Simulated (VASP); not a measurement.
## Sb: equation of state with PBEsol

The system is Sb.

```xyz
1
Lattice="3.1600 0.0000 0.0000 0.0000 3.1600 0.0000 0.0000 0.0000 3.1600" Properties=species:S:1:pos:R:3 pbc="T T T"
Sb    0.0000    0.0000    0.0000
```

This isn't the form of Sb at room conditions, which is rhombohedral.

```yaml
Program: VASP 6.6.1
Task: equation of state
Functional: PBEsol
Potentials_or_basis: VASP PAW PBE potentials, release 64 (Sb)
Cutoff: 520 eV
k_mesh: 8 × 8 × 8
Occupations: fermi-dirac, width 0.05 eV
Spin: no spin polarisation
Ladder: free
Further_INCAR_settings: ALGO = Normal; EDIFF = 1e-07; NBANDS = 8
```

```
Equilibrium volume : 28.95 Å³/atom (rough: see the caveat)
Bulk modulus       : 66 GPa (rough)
```

Energy against volume, from the lowest point:
```tsv
volume (Å³/atom)	energy (meV/atom)
29.661	0.00
30.292	8.34
30.923	21.00
31.554	37.48
32.186	57.31
32.817	80.09
33.448	105.45
```

All runs of the series together: 32 s on 1 thread of Intel(R) Xeon(R) Platinum 8259CL CPU @ 2.50GHz (Skylake/Cascade Lake) (shared host).

Caveat: the minimum lies near or beyond the end of the volumes run; the PAW data sets were made with another functional, which shifts forces and pressure a little. Spin-orbit coupling is left out, which matters for the levels of Sb.
